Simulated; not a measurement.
K3Sb (started from an entry of an open crystallographic database), relaxed with r2SCAN in a plane-wave code: it is cubic, Fm-3m (No. 225); a = 8.449 Å in the conventional setting, 37.70 Å³ an atom. K has 8 K at 3.66 Å and 6 Sb at 4.22 Å; K has 4 Sb at 3.66 Å and 4 K at 3.66 Å; Sb has 14 K at 3.66–4.22 Å. The primitive cell holds 4 atoms in 150.81 Å³. No magnetic order and no zero-point or thermal motion.

Computed values: PBE gives a gap of 0.81 eV and PBE0 (25 % exact exchange) 1.96 eV; one over PBE's mean ε∞ is 0.138. Without spin-orbit coupling PBE's valence top is a threefold level at Γ and the gap is 0.809 eV; with it the level splits into four states above two, Δ₀ = 0.449 eV apart. HSE06 (4×4×4) gives a least gap of 1.36 eV, direct. In PBE's bands the lowest conduction level rises by 0.152 eV from Γ to the point 0.0744 1/Å along Γ–X; the direct gap at Γ is 0.81 eV. r2SCAN's ε∞ is 5.91.

Q: What is the density?

A: The cell holds 3 K, 1 Sb: M = 3×39.098 + 1×121.760 = 239.05 u in V = 150.81 Å³. ρ = 1.66054 × M/V = 1.66054 × 239.05/150.81 = 2.632 g/cm³, for the static r2SCAN lattice.

Q: Taking the gap as linear in the share of unscreened exchange, estimate the gap of the hybrid whose share is 1/ε∞.

A: The slope is (1.96 − 0.81)/0.25 = 4.60 eV per unit share, so E_g ≈ 0.81 + 4.60 × 0.138 = 1.44 eV. The run with that share gives 1.42 eV (4×4×4 mesh), -0.02 eV from the straight line.

Q: If the centre of gravity stays and the conduction band doesn't move, what gap follows with spin-orbit coupling?

A: The fourfold level rises by Δ₀/3 = 0.150 eV and the twofold one falls by 2Δ₀/3, so E_g ≈ 0.809 − 0.150 = 0.659 eV. The PBE+SOC run gives 0.669 eV, +0.010 eV from the estimate.

Q: At what wavelength does absorption set in by HSE06, excitons left aside?

A: λ = 1239.84 eV nm/E: 912 nm for the least gap. That lies in the infrared.

Q: Estimate the electron mass at Γ from the rise of PBE's conduction level.

A: A parabola gives m*/mₑ = (ħ²/2mₑ) k²/ΔE = 3.810 × 0.0744²/0.152 = 0.139. The band flattens away from Γ; with E(1 + E/E_g) = ħ²k²/2m* the mass at the edge is 0.139/(1 + 0.152/0.81) = 0.117 (1/E_g is only a rough value for the bending). It is PBE's mass, and a gap that is too small makes it too light.

Q: What refractive index and reflectivity at normal incidence follow, below the gap and above the phonons?

A: n = √5.91 = 2.431; R = ((n − 1)/(n + 1))² = (1.431/3.431)² = 17.4 % a face.

Only the levels marked +SOC include spin-orbit coupling.

The meshes of the hybrids are coarse, so their gaps aren't converged to the digits shown.

Run times: 10 timed runs behind this (inputs of 4 atoms) took 2.6 s to 2.4 min of wall time each (median 27 s), on 2 threads of Intel Xeon Platinum 8375C (Ice Lake). For example: PBE band structure, 5.8 s; PBE relaxation, 8.9 s; r2SCAN relaxation, 23 s; PBE0 single point, 1.9 min; HSE06 single point, 2 min. Launch command: `dft run input.yaml --threads 2 --pin off --max-ram 2211MiB --backend cpu --events-out ev --progress --plain --runs-dir out`. Each time covers all that its run computed. The hosts were shared with other jobs. The program was a development build.
